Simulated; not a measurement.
Rb₂CuPbN₆O₁₂ — field gradients at the nuclei

The cell is a COD entry, its atoms then relaxed with PBE in this cell.

Space group Fmmm (No. 69); a = 10.6113, b = 10.8196, c = 10.8296 Å.

| site | Wyckoff | site symmetry | x | y | z |
| --- | --- | --- | --- | --- | --- |
| Rb | 8f | 222 | 0.7500 | 0.7500 | 0.7500 |
| Cu | 4a | mmm | 0.0000 | 0.0000 | 0.0000 |
| Pb | 4b | mmm | 0.5000 | 0.5000 | 0.5000 |
| N5 | 8h | m2m | 0.5000 | 0.2021 | 0.5000 |
| N7 | 8g | 2mm | 0.8048 | 0.5000 | 0.5000 |
| N9 | 8i | mm2 | 0.5000 | 0.5000 | 0.2024 |
| O11 | 16n | .m. | 0.3990 | 0.5000 | 0.2623 |
| O15 | 16m | m.. | 0.5000 | 0.2621 | 0.5990 |
| O19 | 16o | ..m | 0.7444 | 0.5992 | 0.5000 |

One atom of each set is listed; the run and its k-mesh use a cell of 22 atoms with edges of 7.65, 7.58, 7.58 Å.

Method: Kohn–Sham DFT, PBE+U (U = 6.0 eV on Cu d), plane waves and PAW, scalar-relativistic, collinear spin, 420 eV cutoff, Γ-centred 6×6×6 k-points, Fermi–Dirac smearing 0.05 eV. Start moments as typed (μB): 1 on each Cu, none on the rest.

Conventions: |V_zz| ≥ |V_yy| ≥ |V_xx|, η = (V_xx − V_yy)/V_zz, C_Q = eQV_zz/h.

Rb-87: I = 3/2, Q = 133.5 mb; ⁶⁵Cu: I = 3/2, Q = -204.0 mb; ¹⁴N: I = 1, Q = 20.44 mb; 17O: I = 5/2, Q = -25.58 mb. Q values from Pyykkö, Mol. Phys. 116, 1328 (2018).

```tsv
site	atoms	first shell	V_xx, V_yy, V_zz (10²¹ V/m²)	η	C_Q (MHz)
Rb	2	12 O at 3.12–3.16 Å	-0.085, -0.52, 0.60	0.72	1.94
Cu	1	6 N at 2.07–2.19 Å	-7.23, -8.59, 15.82	0.09	-78.0
Pb	1	12 O at 2.79–2.81 Å	-3.19, -4.33, 7.52	0.15	–
N5	2	2 O at 1.25 Å, 1 Cu at 2.19 Å; also 1 Pb at 3.22 Å	3.79, 6.12, -9.92	0.23	-4.90
N7	2	2 O at 1.25 Å, 1 Cu at 2.07 Å; also 1 Pb at 3.23 Å	3.43, 5.09, -8.52	0.19	-4.21
N9	2	2 O at 1.25 Å, 1 Cu at 2.19 Å; also 1 Pb at 3.22 Å	3.78, 5.98, -9.76	0.23	-4.82
O11	4	1 N at 1.25 Å; also 1 Pb at 2.79 Å, 1 Cu at 3.04 Å, 2 Rb at 3.14 Å	3.47, 14.87, -18.34	0.62	11.3
O15	4	1 N at 1.25 Å; also 1 Pb at 2.79 Å, 1 Cu at 3.03 Å, 2 Rb at 3.12 Å	3.38, 14.85, -18.23	0.63	11.3
O19	4	1 N at 1.25 Å; also 1 Pb at 2.81 Å, 1 Cu at 2.92 Å, 2 Rb at 3.16 Å	3.23, 15.39, -18.62	0.65	11.5
```

Pb has no stable isotope with a ground-state quadrupole moment in the table, so no C_Q is given.

The largest force is 0.3 eV/Å, so the atoms aren't at the calculated equilibrium and relaxing them would move these values. Spin–orbit coupling is left out, which by the program's warning shifts gradients at and beside heavy atoms such as Pb by some per cent, and by up to a factor of two. With a gap of 0.13 eV under a smearing of 0.05 eV the band edges are partly filled, so small gradients can hang on the smearing and the k-mesh. All moments are parallel here, as the start or the cell imposes; many such compounds order antiparallel, where fields and spin densities carried over to other atoms largely cancel. The magnetic order is the one that the run reached from its start moments, not necessarily the measured one.

Cost: the run behind this (22 atoms in its input) took 8.2 min on 4 threads of Arm Neoverse V2. Launch command: `dft run input.yaml --threads 4 --pin off --max-ram 8192MiB --backend cpu --events-out ev --progress --plain --runs-dir out`. The host was shared, so the time is rough. The program was a development build.
